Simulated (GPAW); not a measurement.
# BaO (Fm-3m) in GPAW: a series of runs, part 2 of 3

GPAW 26.7.0.

## (4) Band structure, LDA

Input file run.py:

```python
from ase import Atoms
from ase.dft.bandgap import bandgap
from ase.io import write
from ase.units import GPa
from gpaw import GPAW, PW

atoms = Atoms(['Ba', 'O'],
              cell=[[0.0, 2.75, 2.75],
                    [2.75, 0.0, 2.75],
                    [2.75, 2.75, 0.0]],
              scaled_positions=[[0.0, 0.0, 0.0],
                                [0.5, 0.5, 0.5]],
              pbc=True)

calc = GPAW(mode=PW(800),
            xc='LDA',
            kpts={'size': (8, 8, 8), 'gamma': True},
            occupations={'name': 'fermi-dirac', 'width': 0.05},
            nbands=16,
            convergence={'density': 1e-05, 'energy': 1e-05},
            maxiter=150,
            txt='gpaw.txt')
atoms.calc = calc
energy = atoms.get_potential_energy()
forces = atoms.get_forces()
stress = atoms.get_stress()
calc.write('gs.gpw')
write('result.traj', atoms)
print(f'Energy: {energy:.6f} eV')
print('Forces (eV/A):')
print(forces.round(4))
print('Stress (GPa):', (stress / GPa).round(3))
print('Fermi level:', round(calc.get_fermi_level(), 4), 'eV')
print(f'Gap: {bandgap(calc)[0]:.4f} eV, direct: {bandgap(calc, direct=True)[0]:.4f} eV')

path = atoms.cell.bandpath('GXWKGLUWLK,UX', npoints=100, eps=1e-4)
bs_calc = calc.fixed_density(kpts=path, symmetry='off', nbands=27,
                             convergence={'bands': 'CBM+6.0', 'eigenstates': 1e-6}, txt='bands.txt')
bs = bs_calc.band_structure()
bs.write('bs.json')
print(f'Gap on the path: {bandgap(bs_calc)[0]:.4f} eV')
```

Potentials or basis: the program's PAW data sets (release 1.2.1) made for this functional, pw.

Started as:

```bash
$ OMP_NUM_THREADS=1 python run.py
```

gpaw.txt:

```text
__  _  _
 | _ |_)|_||  |
 |__||  | ||/\| - 26.7.0

Input parameters:
  mode=PW(ecut=800.0),
  convergence={'density': 1e-05, 'energy': 1e-05},
  kpts=MonkhorstPack(size=(8, 8, 8), gamma=True),
  maxiter=150,
  nbands=16,
  occupations=Occupations(name='fermi-dirac', width=0.05),
  xc=XC(name='LDA')

Diagonalizing LCAO Hamiltonian
Converting LCAO to pw mode

                O

       Ba

Atoms  # Å, Bohr magnetons
|   | symbol |        x |        y |        z |    initial magnetic moments |
|---|--------|----------|----------|----------|-----------------------------|
| 0 |     Ba | 0.000000 | 0.000000 | 0.000000 | ( 0.0000,  0.0000,  0.0000) |
| 1 |      O | 2.750000 | 2.750000 | 2.750000 | ( 0.0000,  0.0000,  0.0000) |

Unit cell  # Å
| periodic |        x |        y |        z |  lengths |    angles |
|----------|----------|----------|----------|----------|-----------|
|      yes | 0.000000 | 2.750000 | 2.750000 | 3.889087 | 60.000000 |
|      yes | 2.750000 | 0.000000 | 2.750000 | 3.889087 | 60.000000 |
|      yes | 2.750000 | 2.750000 | 0.000000 | 3.889087 | 60.000000 |

Number of symmetries: 48
Symmetry operations  # r_c * U_cc + t_c -> r_c
|    | kind |            matrix            |
|----|------|------------------------------|
|  0 |  σ   |  1, 0, 0,  1, 0,-1,  1,-1, 0 |
|  1 |  C2  |  1, 0, 0,  1,-1, 0,  1, 0,-1 |
|  2 |  E   |  1, 0, 0,  0, 1, 0,  0, 0, 1 |
|  3 |  σ   |  1, 0, 0,  0, 0, 1,  0, 1, 0 |
|  4 |  C4  |  1, 0,-1,  1, 0, 0,  1,-1, 0 |
|  5 |  S6  |  1, 0,-1,  1,-1, 0,  1, 0, 0 |
|  6 |  σ   |  1, 0,-1,  0, 1,-1,  0, 0,-1 |
|  7 |  C3  |  1, 0,-1,  0, 0,-1,  0, 1,-1 |
|  8 |  S6  |  1,-1, 0,  1, 0, 0,  1, 0,-1 |
|  9 |  C4  |  1,-1, 0,  1, 0,-1,  1, 0, 0 |
| 10 |  C3  |  1,-1, 0,  0,-1, 1,  0,-1, 0 |
| 11 |  σ   |  1,-1, 0,  0,-1, 0,  0,-1, 1 |
| 12 |  σ   |  0, 1, 0,  1, 0, 0,  0, 0, 1 |
| 13 |  C4  |  0, 1, 0,  0, 1,-1, -1, 1, 0 |
| 14 |  C3  |  0, 1, 0,  0, 0, 1,  1, 0, 0 |
| 15 |  S6  |  0, 1, 0, -1, 1, 0,  0, 1,-1 |
| 16 |  C2  |  0, 1,-1,  1, 0,-1,  0, 0,-1 |
| 17 |  σ   |  0, 1,-1,  0, 1, 0, -1, 1, 0 |
| 18 |  S4  |  0, 1,-1,  0, 0,-1,  1, 0,-1 |
| 19 |  C4  |  0, 1,-1, -1, 1, 0,  0, 1, 0 |
| 20 |  C3  |  0, 0, 1,  1, 0, 0,  0, 1, 0 |
| 21 |  σ   |  0, 0, 1,  0, 1, 0,  1, 0, 0 |
| 22 |  S6  |  0, 0, 1,  0,-1, 1, -1, 0, 1 |
| 23 |  C4  |  0, 0, 1, -1, 0, 1,  0,-1, 1 |
| 24 |  S4  |  0, 0,-1,  1, 0,-1,  0, 1,-1 |
| 25 |  C3  |  0, 0,-1,  0, 1,-1,  1, 0,-1 |
| 26 |  C2  |  0, 0,-1,  0,-1, 0, -1, 0, 0 |
| 27 |  S6  |  0, 0,-1, -1, 0, 0,  0,-1, 0 |
| 28 |  S4  |  0,-1, 1,  1,-1, 0,  0,-1, 0 |
| 29 |  C4  |  0,-1, 1,  0, 0, 1, -1, 0, 1 |
| 30 |  C2  |  0,-1, 1,  0,-1, 0,  1,-1, 0 |
| 31 |  σ   |  0,-1, 1, -1, 0, 1,  0, 0, 1 |
| 32 |  C3  |  0,-1, 0,  1,-1, 0,  0,-1, 1 |
| 33 |  S6  |  0,-1, 0,  0, 0,-1, -1, 0, 0 |
| 34 |  S4  |  0,-1, 0,  0,-1, 1,  1,-1, 0 |
| 35 |  C2  |  0,-1, 0, -1, 0, 0,  0, 0,-1 |
| 36 |  C2  | -1, 1, 0,  0, 1, 0,  0, 1,-1 |
| 37 |  S6  | -1, 1, 0,  0, 1,-1,  0, 1, 0 |
| 38 |  S4  | -1, 1, 0, -1, 0, 1, -1, 0, 0 |
| 39 |  C3  | -1, 1, 0, -1, 0, 0, -1, 0, 1 |
| 40 |  S6  | -1, 0, 1,  0, 0, 1,  0,-1, 1 |
| 41 |  C2  | -1, 0, 1,  0,-1, 1,  0, 0, 1 |
| 42 |  C3  | -1, 0, 1, -1, 1, 0, -1, 0, 0 |
| 43 |  S4  | -1, 0, 1, -1, 0, 0, -1, 1, 0 |
| 44 |  C2  | -1, 0, 0,  0, 0,-1,  0,-1, 0 |
| 45 |  i   | -1, 0, 0,  0,-1, 0,  0, 0,-1 |
| 46 |  σ   | -1, 0, 0, -1, 1, 0, -1, 0, 1 |
| 47 |  C2  | -1, 0, 0, -1, 0, 1, -1, 1, 0 |

BZ-sampling:
  Number of BZ points: 512
  Number of IBZ points: 29

  Monkhorst-Pack size: [8, 8, 8]
  Monkhorst-Pack shift: [0.0625, 0.0625, 0.0625]

K-points  # in reciprocal-cell coordinates
|     |                                coordinates |     weight |
|-----|--------------------------------------------|------------|
|   0 | (  0.00000000,   0.00000000,   0.00000000) | 0.00195312 |
|   1 | (  0.12500000,   0.12500000,   0.00000000) | 0.01171875 |
|   2 | (  0.12500000,   0.12500000,   0.12500000) | 0.01562500 |
|   3 | (  0.25000000,   0.12500000,   0.12500000) | 0.02343750 |
|   4 | (  0.25000000,   0.25000000,   0.00000000) | 0.01171875 |
|   5 | (  0.25000000,   0.25000000,   0.12500000) | 0.04687500 |
|   6 | (  0.25000000,   0.25000000,   0.25000000) | 0.01562500 |
|   7 | (  0.37500000,   0.25000000,  -0.37500000) | 0.04687500 |
|   8 | (  0.37500000,   0.25000000,   0.12500000) | 0.04687500 |
|   9 | (  0.37500000,   0.25000000,   0.25000000) | 0.04687500 |
| ... |                                            |            |
|  28 | (  0.50000000,   0.50000000,   0.50000000) | 0.00781250 |

Plane wave coefficients: 2162
Cutoff: 800.0 eV

Spin-components: 1 (collinear spins)
Bands:           16
Projectors:      11
Spin-degeneracy: 2
Datatype:        complex128

Parallelization:
  kpt:    1
  domain: 1
  band:   1

Density:
  Valence electrons: 16.0
  Components: 1
  Grid points: [27 27 27]
  Charge: 0.0  # |e|

Potential:
  Grid points: [27 27 27]

species:
  Ba:
    name:    Barium
    Z:       56.0
    valence: 10
    core:    46
    charge:  0.0  # [|e|]
    compensation charges:
      type: gauss
      rc: 0.37  # [Å]
      lmax: 2
    cutoffs:
      filter: 2.06  # [Å]
      core: 2.33  # [Å]
    projectors
    | kind |    occ | energy [eV] | rcut [Å] |
    |------|--------|-------------|----------|
    |   5s |  2.000 |     -33.774 |    1.164 |
    |   6s |  2.000 |      -3.346 |    1.164 |
    |   5p |  6.000 |     -18.813 |    1.164 |
    |    p |        |       0.000 |    1.164 |
    |    d |        |       0.000 |    1.164 |
    |    d |        |      27.211 |    1.164 |

    Using partial waves for Ba as LCAO basis

  O:
    name:    Oxygen
    Z:       8.0
    valence: 6
    core:    2
    charge:  0.0  # [|e|]
    compensation charges:
      type: gauss
      rc: 0.21  # [Å]
      lmax: 2
    cutoffs:
      filter: 1.17  # [Å]
      core: 0.83  # [Å]
    projectors
    | kind |    occ | energy [eV] | rcut [Å] |
    |------|--------|-------------|----------|
    |   2s |  2.000 |     -23.752 |    0.688 |
    |   2p |  4.000 |      -9.195 |    0.598 |
    |    s |        |       3.459 |    0.688 |
    |    p |        |      18.016 |    0.598 |
    |    d |        |       0.000 |    0.619 |

    Using partial waves for O as LCAO basis

Reference energy: -223135.681621  # eV

eigensolver:
  PPCG
  Converge bands: occupied
  niter=2

density mixing:
  MSR1-Mixer
  Pratt-step length: 0.05
  Maximum mixing coefficient: 0.75
  Old densities: 10
  SVD Regularization: 0.005
  Good broyden scale: 1.0
  Trust region scale: 1.0
  Backstep threshold: 4.0
  History deletion threshold: 6.0
  Fourier metric: weight=20.0, sigma=0.015

occupation numbers:
  Fermi-Dirac:
    width: 0.0500  # eV

poisson solver:
  ecut: 6400.0  # eV

xc functional:
  name: None

convergence criteria:
- Maximum integral of absolute [dens]ity change: 1e-05 electrons / valence electron
- Maximum [total energy] change in last 3 cyles: 1e-05 eV / valence electron
- Maximum integral of absolute [eigenst]ate change: 4e-08 eV^2 / valence electron
maximum number of iterations: 150

SCF iterations
|iter     | |      energy | eigst |  dens |
|---------|-|-------------|-------|-------|
|iter:   1| |  -15.205012 | +0.51 |       |
|iter:   2| |  -14.642270 | -1.88 | -0.89 |
|iter:   3| |  -13.425230 | -1.27 | -0.96 |
|iter:   4| |  -13.374335 | -2.33 | -1.39 |
|iter:   5| |  -13.358262 | -3.26 | -1.63 |
|iter:   6| |  -13.357100 | -4.27 | -2.42 |
|iter:   7| |  -13.357080 | -5.01 | -2.85 |
|iter:   8| |  -13.357070c| -6.29 | -3.43 |
|iter:   9| |  -13.357070c| -7.43c| -4.21 |
|iter:  10| |  -13.357070c| -8.35c| -4.99 |
|iter:  11| |  -13.357070c| -9.33c| -5.61c|

Converged in 11 steps
Energy contributions relative to reference atoms: (reference = -223135.681621)

Energy contributions:
  Kinetic:          13.718363
  Coulomb:         -11.451323
  Zero:              0.172107
  External:          0.000000
  Xc:              -15.796216
  Entropy:          -0.000000
  Spinorbit:         0.000000
  ----------------------------
  Free energy:     -13.357070
  Extrapolated:    -13.357070

dipole moment: (-33.197160, -33.197160, -33.197160)  # |e|*Ang

Fermi level: 7.898
Eigenvalues  # (at kpt = [0.000, 0.000, 0.000])
| band index |      eig [eV] | occ [0-2] |
|------------|---------------|-----------|
|          0 |       -18.818 |     2.000 |
|          1 |        -7.759 |     2.000 |
|          2 |        -3.252 |     2.000 |
|          3 |        -3.252 |     2.000 |
|          4 |        -3.252 |     2.000 |
|          5 |         6.540 |     2.000 |
[... 8 lines left out ...]
|         14 |        16.424 |     0.000 |
|         15 |        25.464 |     0.000 |

Gap: 1.786 eV
Transition (v -> c):
  (s=0, k=24, n=7, [0.50, 0.50, 0.00]) -> (s=0, k=24, n=8, [0.50, 0.50, 0.00])
No difference between direct/indirect transitions

Forces  # eV/Ang
|        x |        y |       z |
|----------|----------|---------|
| -0.00000 |  0.00000 | 0.00000 |  # Ba   0
| -0.00000 | -0.00000 | 0.00000 |  # O    1

Stress tensor  # eV/Ang^3
|        x |        y |        z |
|----------|----------|----------|
| 0.010187 | 0.000000 | 0.000000 |
| 0.000000 | 0.010187 | 0.000000 |
| 0.000000 | 0.000000 | 0.010187 |

# Writing to gs.gpw (mode='')
```

What came out:

```yaml
Free_energy: -13.3571 eV
Pressure: -1.6 GPa
Band_gap_on_the_k_mesh: 1.79 eV, direct
Band_gap_along_the_path: 1.79 eV, direct
```

Levels at the corners of the path, in eV from the valence-band top:
| point | band 6 | band 7 | band 8 | band 9 | band 10 | band 11 |
| --- | --- | --- | --- | --- | --- | --- |
| Γ | -0.44 | -0.44 | -0.44 | 3.42 | 4.62 | 4.62 |
| X | -0.21 | -0.21 | 0.00 | 1.79 | 6.05 | 9.05 |
| W | -1.45 | -0.23 | -0.23 | 4.50 | 4.50 | 6.96 |
| K | -1.02 | -0.82 | -0.16 | 3.28 | 6.50 | 7.11 |
| Γ | -0.44 | -0.44 | -0.44 | 3.42 | 4.62 | 4.62 |
| L | -2.16 | -1.60 | -1.60 | 4.87 | 7.22 | 7.22 |
| U | -1.02 | -0.82 | -0.16 | 3.28 | 6.50 | 7.11 |
| W | -1.45 | -0.23 | -0.23 | 4.50 | 4.50 | 6.96 |
| L | -2.16 | -1.60 | -1.60 | 4.87 | 7.22 | 7.22 |
| K | -1.02 | -0.82 | -0.16 | 3.28 | 6.50 | 7.11 |
| U | -1.02 | -0.82 | -0.16 | 3.28 | 6.50 | 7.11 |
| X | -0.21 | -0.21 | 0.00 | 1.79 | 6.05 | 9.05 |

Caveat: spin-orbit coupling is left out, which moves the levels of the heavy elements. LDA gaps usually lie below the measured ones, often by a third to a half.

(Continued in part 3 of 3.)
